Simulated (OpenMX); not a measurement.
# Nb (Im-3m) in OpenMX: further runs, part 2 of 2

OpenMX 3.8.5.

**4. Band structure, PBE**

Input file Nb.dat:

```
System.CurrrentDirectory             ./
System.Name                          Nb
DATA.PATH                            ./DFT_DATA13
level.of.stdout                      1
level.of.fileout                     0
Species.Number                       1
<Definition.of.Atomic.Species
  Nb  Nb7.0-s3p2d2           Nb_PBE13
Definition.of.Atomic.Species>

Atoms.Number                         1
Atoms.SpeciesAndCoordinates.Unit     FRAC
<Atoms.SpeciesAndCoordinates
    1  Nb    0.0000000000    0.0000000000    0.0000000000   6.500  6.500
Atoms.SpeciesAndCoordinates>

Atoms.UnitVectors.Unit               Ang
<Atoms.UnitVectors
    -1.6639500000    1.6639500000    1.6639500000
     1.6639500000   -1.6639500000    1.6639500000
     1.6639500000    1.6639500000   -1.6639500000
Atoms.UnitVectors>

scf.XcType                           GGA-PBE
scf.SpinPolarization                 off
scf.ElectronicTemperature            580.226
scf.energycutoff                     400.0
scf.maxIter                          100
scf.EigenvalueSolver                 band
scf.Kgrid                            9 9 9
scf.Mixing.Type                      rmm-diisk
scf.Init.Mixing.Weight               0.05
scf.Min.Mixing.Weight                0.001
scf.Max.Mixing.Weight                0.3
scf.Mixing.History                   25
scf.Mixing.StartPulay                8
scf.criterion                        1.0e-8
scf.stress.tensor                    on
MD.Type                              nomd
Band.dispersion                      on
Band.Nkpath                          6
<Band.kpath
   13   0.000000  0.000000  0.000000    0.500000 -0.500000  0.500000  G H
    9   0.500000 -0.500000  0.500000    0.000000  0.000000  0.500000  H N
    9   0.000000  0.000000  0.500000    0.000000  0.000000  0.000000  N G
   11   0.000000  0.000000  0.000000    0.250000  0.250000  0.250000  G P
   11   0.250000  0.250000  0.250000    0.500000 -0.500000  0.500000  P H
    6   0.250000  0.250000  0.250000    0.000000  0.000000  0.500000  P N
Band.kpath>
```

Potentials or basis: OpenMX 2013 PBE set, Nb7.0-s3p2d2, grid cutoff 400 Ry.

On the command line:

```
$ openmx Nb.dat -nt 1 > Nb.std
```

Nb.out:

```text
Required cutoff energy (Ryd) for 3D-grids = 400.0000
      Used cutoff energy (Ryd) for 3D-grids = 391.2980, 391.2980, 391.2980
  Num. of grids of a-, b-, and c-axes = 28, 28, 28

  Num.Grid1.    28
  Num.Grid2.    28
  Num.Grid3.    28

  Cell_Volume =    124.359026819732 (Bohr^3)
  GridVol     =      0.005665043131 (Bohr^3)
  Cell vectors (bohr) of the grid cell (gtv)
    gtv_a = -0.112300341382,  0.112300341382,  0.112300341382
    gtv_b =  0.112300341382, -0.112300341382,  0.112300341382
    gtv_c =  0.112300341382,  0.112300341382, -0.112300341382
    |gtv_a| =  0.194509896981
    |gtv_b| =  0.194509896981
    |gtv_c| =  0.194509896981

***********************************************************

***********************************************************
                  SCF history at MD= 1
***********************************************************

   SCF=   1  NormRD=  1.000000000000  Uele= -14.070201541938
   SCF=   2  NormRD=  0.306242109101  Uele= -14.088080020081
   SCF=   3  NormRD=  0.283493080781  Uele= -14.105203708890
   SCF=   4  NormRD=  0.171324371222  Uele= -14.190517998549
   SCF=   5  NormRD=  0.107938621007  Uele= -14.236547508154
   SCF=   6  NormRD=  0.070754942463  Uele= -14.261254365440
   SCF=   7  NormRD=  0.047826459906  Uele= -14.274491545341
   SCF=   8  NormRD=  0.032991419580  Uele= -14.281586119821
   SCF=   9  NormRD=  0.001999521188  Uele= -14.289949647172
   SCF=  10  NormRD=  0.000060560008  Uele= -14.289937763932
   SCF=  11  NormRD=  0.000001479908  Uele= -14.289938458912
   SCF=  12  NormRD=  0.000000278965  Uele= -14.289938009068
   SCF=  13  NormRD=  0.000000015839  Uele= -14.289937919303
   SCF=  14  NormRD=  0.000000000168  Uele= -14.289937929936
   SCF=  15  NormRD=  0.000000000011  Uele= -14.289937929878

***********************************************************
        Total energy (Hartree) at MD = 1
***********************************************************

  Uele.        -14.289937929878

  Ukin.         17.978813963312
  UH0.        -808.552257070727
  UH1.           0.002319455428
  Una.         -30.218475150100
  Unl.           7.543557977319
  Uxc0.         -4.416848317706
  Uxc1.         -4.416848317706
  Ucore.       763.547617222232
  Uhub.          0.000000000000
  Ucs.           0.000000000000
  Uzs.           0.000000000000
  Uzo.           0.000000000000
  Uef.           0.000000000000
  UvdW           0.000000000000
  Utot.        -58.532120237949

  Note:
[... 19 lines left out ...]
  (see also PRB 72, 045121(2005) for the energy contributions)

  Chemical potential (Hartree)      -0.254386221659

***********************************************************
           Eigenvalues (Hartree) of SCF KS-eq.
***********************************************************

   Chemical Potential (Hatree) =  -0.25438622165862
   Number of States            =  13.00000000000000
   Eigenvalues
              Up-spin           Down-spin

   kloop=0
   k1=  -0.44444 k2=  -0.44445 k3=  -0.44444

    1   -2.23765097528318  -2.23765097528318
    2   -1.37982409150597  -1.37982409150597
    3   -1.37982394253478  -1.37982394253478
    4   -1.37241111610867  -1.37241111610867
    5   -0.36964873652928  -0.36964873652928
    6   -0.36964858097182  -0.36964858097182
    7   -0.15838369030432  -0.15838369030432
    8   -0.07929653651074  -0.07929653651074
    9   -0.07929504202731  -0.07929504202731
   10    0.12202729568939   0.12202729568939
   11    0.12202965949693   0.12202965949693
   12    0.14359046958996   0.14359046958996
   13    0.59559711325582   0.59559711325582
   [... 6 higher levels ...]

   kloop=1
   k1=  -0.44444 k2=  -0.44445 k3=  -0.33333

    1   -2.23925802212084  -2.23925802212084
    2   -1.38485386864795  -1.38485386864795
    3   -1.37647004110221  -1.37647004110221
    4   -1.36416749218922  -1.36416749218922
    5   -0.34676609608467  -0.34676609608467
    6   -0.32999934103802  -0.32999934103802
    7   -0.24012554938363  -0.24012554938363
    8   -0.14275828442051  -0.14275828442051
    9   -0.07029893013927  -0.07029893013927
   10    0.08788855316980   0.08788855316980
   11    0.15654708884234   0.15654708884234
   12    0.22653115360566   0.22653115360566
   13    0.70845700955076   0.70845700955076
   [... 6 higher levels ...]

   [... 362 further k-points ...]

   kloop=364
   k1=   0.00000 k2=  -0.00000 k3=   0.00000

    1   -2.25126812001314  -2.25126812001314
    2   -1.34792543154947  -1.34792543154947
    3   -1.34792539843697  -1.34792539843697
    4   -1.34781552774698  -1.34781552774698
    5   -0.47073156357916  -0.47073156357916
    6   -0.24280132508110  -0.24280132508110
    7   -0.24220854820055  -0.24220854820055
    8   -0.24220852023674  -0.24220852023674
    9   -0.13720663026049  -0.13720663026049
   10   -0.13720662370243  -0.13720662370243
   11    1.44344614018786   1.44344614018786
   12    1.44374515443979   1.44374515443979
   13    1.44374519183814   1.44374519183814
   [... 6 higher levels ...]

***********************************************************
                   Mulliken populations
***********************************************************

  Total spin moment (muB)   0.000000000

                    Up spin      Down spin     Sum           Diff
      1   Nb      6.500000000  6.500000000  13.000000000   0.000000000

 Sum of MulP: up   =     6.50000 down          =     6.50000
              total=    13.00000 ideal(neutral)=    13.00000

  Decomposed Mulliken populations

    1   Nb          Up spin      Down spin     Sum           Diff
            multiple
  s           0    1.001685563  1.001685563   2.003371127   0.000000000
   sum over m      1.001685563  1.001685563   2.003371127   0.000000000
  s           1    0.301287673  0.301287673   0.602575347   0.000000000
   sum over m      0.301287673  0.301287673   0.602575347   0.000000000
  s           2    0.011853674  0.011853674   0.023707348   0.000000000
   sum over m      0.011853674  0.011853674   0.023707348   0.000000000
   sum over m+mul  1.314826911  1.314826911   2.629653821   0.000000000
  px          0    0.993023766  0.993023766   1.986047532   0.000000000
  py          0    0.993023767  0.993023767   1.986047534   0.000000000
  pz          0    0.993023742  0.993023742   1.986047483   0.000000000
   sum over m      2.979071274  2.979071274   5.958142549   0.000000000
  px          1    0.110071945  0.110071945   0.220143891   0.000000000
  py          1    0.110071998  0.110071998   0.220143996   0.000000000
  pz          1    0.110071970  0.110071970   0.220143941   0.000000000
   sum over m      0.330215914  0.330215914   0.660431828   0.000000000
   sum over m+mul  3.309287188  3.309287188   6.618574377   0.000000000
  d3z^2-r^2   0    0.343596828  0.343596828   0.687193656   0.000000000
  dx^2-y^2    0    0.343596917  0.343596917   0.687193833   0.000000000
  dxy         0    0.407009902  0.407009902   0.814019804   0.000000000
  dxz         0    0.407010055  0.407010055   0.814020110   0.000000000
  dyz         0    0.407009826  0.407009826   0.814019652   0.000000000
   sum over m      1.908223528  1.908223528   3.816447055   0.000000000
  d3z^2-r^2   1   -0.010714382 -0.010714382  -0.021428764   0.000000000
  dx^2-y^2    1   -0.010714376 -0.010714376  -0.021428751   0.000000000
  dxy         1   -0.003636284 -0.003636284  -0.007272568   0.000000000
  dxz         1   -0.003636290 -0.003636290  -0.007272580   0.000000000
  dyz         1   -0.003636295 -0.003636295  -0.007272591   0.000000000
   sum over m     -0.032337627 -0.032337627  -0.064675253   0.000000000
   sum over m+mul  1.875885901  1.875885901   3.751771802   0.000000000

***********************************************************
       xyz-coordinates (Ang) and forces (Hartree/Bohr)
***********************************************************

<coordinates.forces
  1
    1    Nb     0.00000   0.00000   0.00000   0.000000000000  0.000000000000 -0.000000000000
coordinates.forces>

***********************************************************
       Fractional coordinates of the final structure
***********************************************************

     1     Nb     0.00000000000000   0.00000000000000   0.00000000000000
```

Results:

| Item | Value |
| --- | --- |
| Free energy | -1592.7522 eV |
| Pressure | -0.5 GPa |
| Band gap along the path | none (metal or under the smearing width) |

Levels at the corners of the path, in eV from the Fermi level:
```csv
point,band 3,band 4,band 5,band 6,band 7,band 8,band 9,band 10
Γ,-29.76,-29.75,-5.89,0.32,0.33,0.33,3.19,3.19
H,-30.59,-30.59,-3.66,-3.66,5.40,5.41,5.41,9.40
N,-30.15,-29.79,-3.67,-1.63,2.18,3.19,3.85,6.12
Γ,-29.76,-29.75,-5.89,0.32,0.33,0.33,3.19,3.19
P,-30.43,-30.43,-1.13,-1.12,-1.12,3.97,3.97,11.08
H|P,-30.59,-30.59,-3.66,-3.66,5.40,5.41,5.41,9.40
N,-30.15,-29.79,-3.67,-1.63,2.18,3.19,3.85,6.12
```

Caveat: the basis of atomic orbitals isn't converged, which shifts pressures, moduli and gaps.

**5. Band structure, PBE**

Changes to Nb.dat since step 4:

```diff
@@ -7,3 +7,3 @@
 <Definition.of.Atomic.Species
-  Nb  Nb7.0-s3p2d2           Nb_PBE13
+  Nb  Nb7.0-s3p2d2f1         Nb_PBE13
 Definition.of.Atomic.Species>
```

Potentials or basis: OpenMX 2013 PBE set, Nb7.0-s3p2d2f1, grid cutoff 400 Ry.

On the command line:

```
$ openmx Nb.dat -nt 1 > Nb.std
```

Results (log left out):

* Free energy: -1592.8452 eV
* Pressure: -2.9 GPa
* Band gap along the path: none (metal or under the smearing width)

Levels at the corners of the path, in eV from the Fermi level:
```tsv
point	band 2	band 3	band 4	band 5	band 6	band 7	band 8	band 9	band 10	band 11
Γ	-29.79	-29.79	-29.78	-5.82	0.37	0.38	0.38	3.25	3.25	14.83
H	-30.66	-30.66	-30.65	-3.60	-3.60	5.46	5.46	5.46	9.02	9.04
N	-31.04	-30.18	-29.80	-3.61	-1.58	2.19	3.25	3.91	6.18	11.79
Γ	-29.79	-29.79	-29.78	-5.82	0.37	0.38	0.38	3.25	3.25	14.83
P	-30.41	-30.41	-30.41	-1.09	-1.08	-1.08	4.00	4.00	9.55	11.97
H|P	-30.66	-30.66	-30.65	-3.60	-3.60	5.46	5.46	5.46	9.02	9.04
N	-31.04	-30.18	-29.80	-3.61	-1.58	2.19	3.25	3.91	6.18	11.79
```

Caveat: the basis of atomic orbitals isn't converged, which shifts pressures, moduli and gaps.

**6. Overview**

| potentials or basis | pressure (GPa) |
| --- | --- |
| OpenMX 2013 PBE set, Nb7.0-s3p2d1, grid cutoff 400 Ry | -1.3 |
| OpenMX 2013 PBE set, Nb7.0-s3p2d2, grid cutoff 400 Ry | -0.5 |
| OpenMX 2013 PBE set, Nb7.0-s3p2d2f1, grid cutoff 400 Ry | -2.9 |

Alike in all rows: task band structure; level PBE; no spin polarisation; cell as given; k mesh 9 × 9 × 9; smearing fermi-dirac 0.05 eV.

Caveats: the basis of atomic orbitals isn't converged, which shifts pressures, moduli and gaps.

Total energies depend on the potentials used, so only differences within one code and one set of settings carry meaning.
